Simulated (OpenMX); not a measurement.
# Ta2O5 (P2/m) in OpenMX: reference runs

Aim: a first look at Ta2O5 with PBE, on the cell as given and on a disturbed one.

Everything below comes from runs of OpenMX 3.8.5. Logs are shortened: lines on timing, memory, paths and dates and some standing lists are left out, and cuts for length are marked.

**1. The crystal as given**

Symmetry: P2/m, No. 10, monoclinic system. The conventional cell has a = 3.841 Å, b = 3.863 Å, c = 6.778 Å, α = 90.00°, β = 105.57°, γ = 90.00°. Around Ta (site symmetry m) lie 5 O at 1.90 to 2.00 Å. Around O (site symmetry 2/m) lie 2 Ta at 1.90 Å. Around O (site symmetry m) lie 3 Ta at 1.98 to 2.21 Å. Around O (site symmetry m) lie 2 Ta at 1.93 Å.

The cell comes from a database or a generator and needn't be the stable form of this composition.

**2. Single point, PBE**

File Ta2O5.dat:

```
System.CurrrentDirectory             ./
System.Name                          Ta2O5
DATA.PATH                            ./DFT_DATA13
level.of.stdout                      1
level.of.fileout                     1
Species.Number                       2
<Definition.of.Atomic.Species
  Ta  Ta7.0-s3p2d2f1         Ta_PBE13
  O   O6.0-s2p2d1            O_PBE13
Definition.of.Atomic.Species>

Atoms.Number                         7
Atoms.SpeciesAndCoordinates.Unit     FRAC
<Atoms.SpeciesAndCoordinates
    1  Ta    0.3504692700    0.0000000000    0.2086854700   6.500  6.500
    2  Ta    0.6495307300    0.0000000000    0.7913145300   6.500  6.500
    3  O     0.5000000000    0.0000000000    0.5000000000   3.000  3.000
    4  O     0.8102394300    0.0000000000    0.1293787500   3.000  3.000
    5  O     0.1897605700    0.0000000000    0.8706212500   3.000  3.000
    6  O     0.3378757000    0.5000000000    0.2016707100   3.000  3.000
    7  O     0.6621243000    0.5000000000    0.7983292900   3.000  3.000
Atoms.SpeciesAndCoordinates>

Atoms.UnitVectors.Unit               Ang
<Atoms.UnitVectors
     3.8414080139    0.0000000000    0.0000000000
     0.0000000000    3.8627157500    0.0000000000
    -1.8189421445    0.0000000000    6.5289594201
Atoms.UnitVectors>

scf.XcType                           GGA-PBE
scf.SpinPolarization                 off
scf.ElectronicTemperature            580.226
scf.energycutoff                     400.0
scf.maxIter                          100
scf.EigenvalueSolver                 band
scf.Kgrid                            7 7 5
scf.Mixing.Type                      rmm-diisk
scf.Init.Mixing.Weight               0.05
scf.Min.Mixing.Weight                0.001
scf.Max.Mixing.Weight                0.3
scf.Mixing.History                   25
scf.Mixing.StartPulay                8
scf.criterion                        1.0e-8
scf.stress.tensor                    on
MD.Type                              nomd
```

Potentials or basis: OpenMX 2013 PBE set, Ta7.0-s3p2d2f1, O6.0-s2p2d1, grid cutoff 400 Ry.

Command:

```sh
$ openmx Ta2O5.dat -nt 1 > Ta2O5.std
```

Ta2O5.out:

```text
Required cutoff energy (Ryd) for 3D-grids = 400.0000
      Used cutoff energy (Ryd) for 3D-grids = 408.7052, 375.0953, 414.9484
  Num. of grids of a-, b-, and c-axes = 45, 45, 80

  Num.Grid1.    45
  Num.Grid2.    45
  Num.Grid3.    80

  Cell_Volume =    653.768008669025 (Bohr^3)
  GridVol     =      0.004035604992 (Bohr^3)
  Cell vectors (bohr) of the grid cell (gtv)
    gtv_a =  0.161315745702,  0.000000000000,  0.000000000000
    gtv_b =  0.000000000000,  0.162210540873,  0.000000000000
    gtv_c = -0.042966278027,  0.000000000000,  0.154224303682
    |gtv_a| =  0.161315745702
    |gtv_b| =  0.162210540873
    |gtv_c| =  0.160097585533

***********************************************************

***********************************************************
                  SCF history at MD= 1
***********************************************************

   SCF=   1  NormRD=  1.000000000000  Uele= -52.014282333980
   SCF=   2  NormRD=  5.477277492720  Uele= -51.748082611744
   SCF=   3  NormRD=  5.454880223537  Uele= -51.741322571990
   SCF=   4  NormRD=  2.695253126007  Uele= -50.960360010498
   SCF=   5  NormRD=  1.215509707186  Uele= -50.568624909053
   SCF=   6  NormRD=  0.864500757243  Uele= -50.492068816426
   SCF=   7  NormRD=  0.616610342051  Uele= -50.491481249267
   SCF=   8  NormRD=  0.435568445496  Uele= -50.486045118720
   SCF=   9  NormRD=  0.021764924112  Uele= -50.417625046736
   SCF=  10  NormRD=  0.020171534320  Uele= -50.394571191331
   SCF=  11  NormRD=  0.004071518872  Uele= -50.392160601010
   SCF=  12  NormRD=  0.003992442108  Uele= -50.392589371576
   SCF=  13  NormRD=  0.001102648535  Uele= -50.391784112521
   SCF=  14  NormRD=  0.000064816831  Uele= -50.392060825525
   SCF=  15  NormRD=  0.000106005400  Uele= -50.392041966018
   SCF=  16  NormRD=  0.000007178449  Uele= -50.392041044348
   SCF=  17  NormRD=  0.000002201852  Uele= -50.392044122471
   SCF=  18  NormRD=  0.000000472178  Uele= -50.392044304322
   SCF=  19  NormRD=  0.000000060527  Uele= -50.392044405617
   SCF=  20  NormRD=  0.000000011058  Uele= -50.392044424349
   SCF=  21  NormRD=  0.000000000841  Uele= -50.392044427384

***********************************************************
        Total energy (Hartree) at MD = 1
***********************************************************

  Uele.        -50.392044427384

  Ukin.         93.498204669410
  UH0.       -2450.533178475426
  UH1.           0.181521011098
  Una.        -123.742319086969
  Unl.          22.301658714562
  Uxc0.        -28.674909173822
  Uxc1.        -28.674909173822
  Ucore.      2296.109017491467
  Uhub.          0.000000000000
  Ucs.           0.000000000000
  Uzs.           0.000000000000
  Uzo.           0.000000000000
  Uef.           0.000000000000
  UvdW           0.000000000000
  Utot.       -219.534914023501

  Note:
[... 19 lines left out ...]
  (see also PRB 72, 045121(2005) for the energy contributions)

  Chemical potential (Hartree)      -0.230979919434

***********************************************************
           Eigenvalues (Hartree) of SCF KS-eq.
***********************************************************

   Chemical Potential (Hatree) =  -0.23097991943359
   Number of States            =  55.99999999999997
   Eigenvalues
              Up-spin           Down-spin

   kloop=0
   k1=  -0.42857 k2=  -0.42857 k3=  -0.40000

    1   -2.76400067356659  -2.76400067356659
    2   -2.76396615632189  -2.76396615632189
    3   -1.57342553768005  -1.57342553768005
    4   -1.57290970213397  -1.57290970213397
    5   -1.56849003462690  -1.56849003462690
    6   -1.56707598620681  -1.56707598620681
[... 65 lines left out ...]
   33   -0.03806806520048  -0.03806806520048
[... 69 lines left out ...]
   sum over m      0.196425548  0.196425548   0.392851096   0.000000000
  s           2    0.008191167  0.008191167   0.016382334   0.000000000
   sum over m      0.008191167  0.008191167   0.016382334   0.000000000
   sum over m+mul  1.206249339  1.206249339   2.412498678   0.000000000
  px          0    0.997476450  0.997476450   1.994952899   0.000000000
  py          0    0.995064948  0.995064948   1.990129896   0.000000000
  pz          0    0.996813577  0.996813577   1.993627155   0.000000000
   sum over m      2.989354975  2.989354975   5.978709950   0.000000000
  px          1    0.098022436  0.098022436   0.196044872   0.000000000
  py          1    0.107768795  0.107768795   0.215537590   0.000000000
  pz          1    0.090465134  0.090465134   0.180930269   0.000000000
   sum over m      0.296256365  0.296256365   0.592512730   0.000000000
   sum over m+mul  3.285611340  3.285611340   6.571222681   0.000000000
  d3z^2-r^2   0    0.290371012  0.290371012   0.580742024   0.000000000
  dx^2-y^2    0    0.304838948  0.304838948   0.609677896   0.000000000
  dxy         0    0.269318156  0.269318156   0.538636312   0.000000000
  dxz         0    0.210441586  0.210441586   0.420883173   0.000000000
  dyz         0    0.271219757  0.271219757   0.542439515   0.000000000
   sum over m      1.346189460  1.346189460   2.692378920   0.000000000
  d3z^2-r^2   1   -0.006633050 -0.006633050  -0.013266100   0.000000000
  dx^2-y^2    1   -0.004547941 -0.004547941  -0.009095883   0.000000000
  dxy         1   -0.018452443 -0.018452443  -0.036904887   0.000000000
  dxz         1   -0.014053758 -0.014053758  -0.028107516   0.000000000
  dyz         1   -0.021444855 -0.021444855  -0.042889710   0.000000000
   sum over m     -0.065132047 -0.065132047  -0.130264094   0.000000000
   sum over m+mul  1.281057413  1.281057413   2.562114825   0.000000000
  f5z^2-3r^2  0    0.052741034  0.052741034   0.105482068   0.000000000
  f5xz^2-xr^2 0    0.039324978  0.039324978   0.078649955   0.000000000
  f5yz^2-yr^2 0    0.042114549  0.042114549   0.084229099   0.000000000
  fzx^2-zy^2  0    0.038178059  0.038178059   0.076356117   0.000000000
  fxyz        0    0.006214790  0.006214790   0.012429580   0.000000000
  fx^3-3*xy^2 0    0.054824286  0.054824286   0.109648572   0.000000000
  f3yx^2-y^3  0    0.048578958  0.048578958   0.097157916   0.000000000
   sum over m      0.281976653  0.281976653   0.563953307   0.000000000
   sum over m+mul  0.281976653  0.281976653   0.563953307   0.000000000

    2   Ta          Up spin      Down spin     Sum           Diff
            multiple
  s           0    1.001632624  1.001632624   2.003265248   0.000000000
   sum over m      1.001632624  1.001632624   2.003265248   0.000000000
  s           1    0.196425548  0.196425548   0.392851096   0.000000000
   sum over m      0.196425548  0.196425548   0.392851096   0.000000000
  s           2    0.008191167  0.008191167   0.016382334   0.000000000
   sum over m      0.008191167  0.008191167   0.016382334   0.000000000
   sum over m+mul  1.206249339  1.206249339   2.412498678   0.000000000
  px          0    0.997476450  0.997476450   1.994952899   0.000000000
  py          0    0.995064948  0.995064948   1.990129896   0.000000000
  pz          0    0.996813577  0.996813577   1.993627155   0.000000000
   sum over m      2.989354975  2.989354975   5.978709950   0.000000000
  px          1    0.098022436  0.098022436   0.196044872   0.000000000
  py          1    0.107768795  0.107768795   0.215537590   0.000000000
  pz          1    0.090465134  0.090465134   0.180930269   0.000000000
   sum over m      0.296256365  0.296256365   0.592512730   0.000000000
   sum over m+mul  3.285611340  3.285611340   6.571222681   0.000000000
  d3z^2-r^2   0    0.290371012  0.290371012   0.580742024   0.000000000
  dx^2-y^2    0    0.304838948  0.304838948   0.609677896   0.000000000
  dxy         0    0.269318156  0.269318156   0.538636312   0.000000000
  dxz         0    0.210441586  0.210441586   0.420883173   0.000000000
  dyz         0    0.271219757  0.271219757   0.542439515   0.000000000
   sum over m      1.346189460  1.346189460   2.692378920   0.000000000
  d3z^2-r^2   1   -0.006633050 -0.006633050  -0.013266100   0.000000000
  dx^2-y^2    1   -0.004547941 -0.004547941  -0.009095883   0.000000000
  dxy         1   -0.018452443 -0.018452443  -0.036904886   0.000000000
  dxz         1   -0.014053758 -0.014053758  -0.028107516   0.000000000
  dyz         1   -0.021444855 -0.021444855  -0.042889710   0.000000000
   sum over m     -0.065132047 -0.065132047  -0.130264095   0.000000000
   sum over m+mul  1.281057413  1.281057413   2.562114825   0.000000000
  f5z^2-3r^2  0    0.052741034  0.052741034   0.105482068   0.000000000
  f5xz^2-xr^2 0    0.039324978  0.039324978   0.078649955   0.000000000
  f5yz^2-yr^2 0    0.042114549  0.042114549   0.084229099   0.000000000
  fzx^2-zy^2  0    0.038178059  0.038178059   0.076356117   0.000000000
  fxyz        0    0.006214790  0.006214790   0.012429580   0.000000000
  fx^3-3*xy^2 0    0.054824286  0.054824286   0.109648572   0.000000000
  f3yx^2-y^3  0    0.048578958  0.048578958   0.097157916   0.000000000
   sum over m      0.281976653  0.281976653   0.563953307   0.000000000
   sum over m+mul  0.281976653  0.281976653   0.563953307   0.000000000

    3    O          Up spin      Down spin     Sum           Diff
            multiple
  s           0    0.847374930  0.847374930   1.694749859   0.000000000
   sum over m      0.847374930  0.847374930   1.694749859   0.000000000
  s           1    0.000679898  0.000679898   0.001359797   0.000000000
   sum over m      0.000679898  0.000679898   0.001359797   0.000000000
   sum over m+mul  0.848054828  0.848054828   1.696109656   0.000000000
  px          0    0.776200003  0.776200003   1.552400007   0.000000000
  py          0    0.809568483  0.809568483   1.619136965   0.000000000
  pz          0    0.745933826  0.745933826   1.491867652   0.000000000
   sum over m      2.331702312  2.331702312   4.663404624   0.000000000
  px          1   -0.001131303 -0.001131303  -0.002262606   0.000000000
  py          1    0.002812553  0.002812553   0.005625106   0.000000000
  pz          1   -0.005304604 -0.005304604  -0.010609209   0.000000000
[... 92 lines left out ...]
   sum over m      2.322490481  2.322490481   4.644980961   0.000000000
  px          1    0.000698148  0.000698148   0.001396297   0.000000000
  py          1   -0.007923541 -0.007923541  -0.015847083   0.000000000
  pz          1   -0.000465497 -0.000465497  -0.000930995   0.000000000
   sum over m     -0.007690891 -0.007690891  -0.015381781   0.000000000
   sum over m+mul  2.314799590  2.314799590   4.629599180   0.000000000
  d3z^2-r^2   0    0.000408234  0.000408234   0.000816468   0.000000000
  dx^2-y^2    0    0.002208529  0.002208529   0.004417057   0.000000000
  dxy         0   -0.000016248 -0.000016248  -0.000032497   0.000000000
  dxz         0   -0.000396425 -0.000396425  -0.000792850   0.000000000
  dyz         0   -0.000101910 -0.000101910  -0.000203820   0.000000000
   sum over m      0.002102179  0.002102179   0.004204358   0.000000000
   sum over m+mul  0.002102179  0.002102179   0.004204358   0.000000000

***********************************************************
       xyz-coordinates (Ang) and forces (Hartree/Bohr)
***********************************************************

<coordinates.forces
  7
    1    Ta     0.96671   0.00000   1.36250  -0.000804272392 -0.000000001225 -0.003809927357
    2    Ta     1.05576   0.00000   5.16646   0.000804272826  0.000000001225  0.003809927356
    3     O     1.01123   0.00000   3.26448  -0.000000000097 -0.000000000000  0.000000000000
    4     O     2.87713   0.00000   0.84471   0.000269655664  0.000000000471 -0.000181416005
    5     O    -0.85466   0.00000   5.68425  -0.000269655795 -0.000000000471  0.000181416007
    6     O     0.93109   1.93136   1.31670   0.001464496234  0.000000001326  0.002250298813
    7     O     1.09137   1.93136   5.21226  -0.001464496440 -0.000000001326 -0.002250298814
coordinates.forces>

***********************************************************
       Fractional coordinates of the final structure
***********************************************************

     1     Ta     0.35046927000000   0.00000000000000   0.20868547000000
     2     Ta     0.64953073000000   0.00000000000000   0.79131453000000
     3      O     0.50000000000000   0.00000000000000   0.50000000000000
     4      O     0.81023943000000   0.00000000000000   0.12937875000000
     5      O     0.18976057000000   0.00000000000000   0.87062125000000
     6      O     0.33787570000000   0.50000000000000   0.20167071000000
     7      O     0.66212430000000   0.50000000000000   0.79832929000000
```

Run time: 5.1 min. Hardware: 1 thread of Arm Neoverse V1, shared host; peak memory 1.4 GiB.

What came out:

* Free energy: -5973.8493 eV
* Pressure: 0.8 GPa
* Largest force: 0.200 eV/Å
* Band gap on the k mesh: 2.20 eV, indirect (least direct gap 2.85 eV)
* Mulliken charges: Ta +0.89; O -0.36, -0.37, -0.34 e

Forces on the atoms (eV/Å):
```
Ta  -0.041  0.000 -0.196
Ta   0.041  0.000  0.196
O    0.000  0.000  0.000
O    0.014  0.000 -0.009
O   -0.014  0.000  0.009
O    0.075  0.000  0.116
O   -0.075  0.000 -0.116
```

Caveat: Mulliken charges move with the basis; spin-orbit coupling is left out, which moves the levels of the heavy elements; an odd mesh through Γ misses points on the zone boundary, where band edges often lie; the basis of atomic orbitals isn't converged, which shifts pressures, moduli and gaps.

(Part 1 of 2 ends here.)
